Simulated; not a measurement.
**BiSe: the relaxed cell by functional**

The starting cell is an entry of the Crystallography Open Database (1963):

```xyz
2
Lattice="0.0000 2.9950 2.9950 2.9950 0.0000 2.9950 2.9950 2.9950 0.0000" Properties=species:S:1:pos:R:3 pbc="T T T"
Bi    0.0000    0.0000    0.0000
Se    2.9950    2.9950    2.9950
```

Atoms and cell were relaxed at zero pressure with plane-wave PAW DFT (one set of PAW datasets, made under PBE, for all functionals; 420 eV; 9×9×9 Γ-centred mesh, fermi-dirac occupations of width 0.100 eV; no spin polarisation, no spin-orbit coupling, no dispersion correction), keeping the symmetry (Fm-3m, No. 225).

Task: Which functional gives the smallest cell, and how wide is the spread?

Result: The relaxed conventional cells:

| functional | a (Å) | volume (Å³/atom) | formation energy (eV/atom) |
| --- | --- | --- | --- |
| LDA | 6.021 | 27.28 | -0.171 |
| PBEsol | 6.066 | 27.90 | -0.174 |
| PBE | 6.168 | 29.33 | -0.153 |
| the entry | 5.990 | 26.87 | – |

LDA gives the smallest volume and PBE the largest, 7.5 % more, the usual order, since LDA overbinds and PBE's gradient terms loosen the lattice. Against the entry's volume: LDA +1.6 %, PBEsol +3.9 %, PBE +9.2 %. No verdict is drawn from this: the entry is old or was flagged in a check, so the entry may be off as well as the functionals. The formation energies span 0.02 eV an atom, lowest under PBEsol.

Caveats: each relaxation keeps the start's symmetry, so a distorted cell may lie lower; computed cells are at 0 K with fixed nuclei, while the entry holds thermal expansion, often some tenths of a per cent in volume and more in soft crystals; no spin-orbit coupling, which moves formation energies of heavy elements; formation energies are at zero smearing against the elements' usual phases under the same functional, gases as free molecules, uncorrected.

Run times: 4 timed runs behind this (inputs of 2 atoms) needed 5.2 to 8.2 s of wall time each, on 2 threads of Arm Neoverse V1. Launch command: `dft run input.yaml --threads 2 --pin off --max-ram 5632MiB --backend cpu --events-out ev --progress --plain --runs-dir out`. The hosts were shared, so the times are rough. The program was a development build.
